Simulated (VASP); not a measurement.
Crystal: PbI2.

```
Pb I
1.0
     4.55500    0.00000    0.00000
    -2.27750    3.94475    0.00000
     0.00000    0.00000    6.97700
Pb I
1 2
Direct
  0.00000 0.00000 0.00000
  0.66667 0.33333 0.73500
  0.33333 0.66667 0.26500
```

Base run:

| Item | Value |
| --- | --- |
| Program | VASP 6.6.1 |
| Functional | PBEsol |
| Potentials or basis | VASP PAW PBE potentials, release 64 (Pb_d, I) |
| Cutoff | 520 eV |
| k mesh | 8 × 8 × 4 |
| Occupations | gaussian, width 0.02 eV |
| Spin | no spin polarisation |

Its results: band gap on the k mesh 2.12 eV, direct; pressure 0.0 GPa; largest force 0.010 eV/Å.

Problem. The run is repeated on the same cell with these changes: functional from PBEsol to LDA; potentials or basis from VASP PAW PBE potentials, release 64 (Pb_d, I) to VASP PAW LDA potentials, release 64 (Pb_d, I). What comes out?

Solution. Band gap on the k mesh 2.03 eV, direct; pressure -1.0 GPa; largest force 0.058 eV/Å.

Caveats: spin-orbit coupling is left out, which as a rule narrows the gap of such compounds by several tenths of an eV; the PAW data sets were made with another functional, which shifts forces and pressure a little (some runs); this functional lacks dispersion, which binds the layers, so the pressure and a relaxed spacing across them are unreliable (some runs).

Wall times with 3 atoms in the input: LDA band structure, 3.1 min; PBEsol band structure, 3.5 min. They ran on one MPI rank of Intel Xeon Platinum 8559C (Emerald Rapids). Launch command: `mpirun -np 1 vasp_std > vasp.out`. This isn't a like-for-like benchmark. The hosts were shared, so the times are rough.
